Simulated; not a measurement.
## InGaAs2: clamped-ion elastic tensor

The calculation used DFT PBEsol, scalar-relativistic, plane waves, PAW. Settings: 420 eV plane-wave cutoff, Γ-centred 12×12×12 mesh, Fermi-Dirac smearing of 0.15 eV. No spin polarisation.

The cell, relaxed at this level:
```xyz
4
Lattice="2.0766 1.1989 6.8073 -2.0766 1.1989 6.8073 0.0000 -2.3978 6.8073" Properties=species:S:1:pos:R:3 pbc="T T T"
In    0.0000    0.0000   12.7490
Ga    0.0000    0.0000    2.5543
As    0.0000    0.0000    0.1084
As    0.0000    0.0000   10.1157
```

Without a gap, frequencies and elastic constants depend on the k mesh and the smearing, soft modes and shear constants most.

**Question.** Give the clamped-ion elastic constants (GPa, Voigt order xx yy zz yz xz xy, on the axes of the cell above).

**Answer.**
```
129.7  32.1  19.1 -20.0   0.0   0.0
 32.1 129.7  19.1  20.0   0.0   0.0
 19.1  19.1 149.2   0.0   0.0   0.0
-20.0  20.0   0.0  36.6   0.0   0.0
  0.0   0.0   0.0   0.0  36.6 -20.0
  0.0   0.0   0.0   0.0 -20.0  48.8
```

**Question.** And the moduli of a polycrystal (Hill averages)?

**Answer.** B = 61 GPa, G = 42 GPa, E = 102 GPa, ν = 0.22.

Whether InGaAs2 exists in this form wasn't checked. The bands only touch here, so at this level the crystal is a zero-gap semiconductor or semimetal, not an ordinary metal; spin–orbit coupling, left out, can open or move such a gap.

Cost: 1 run of about 16 core-minutes, on Arm Neoverse V2 (shared hosts).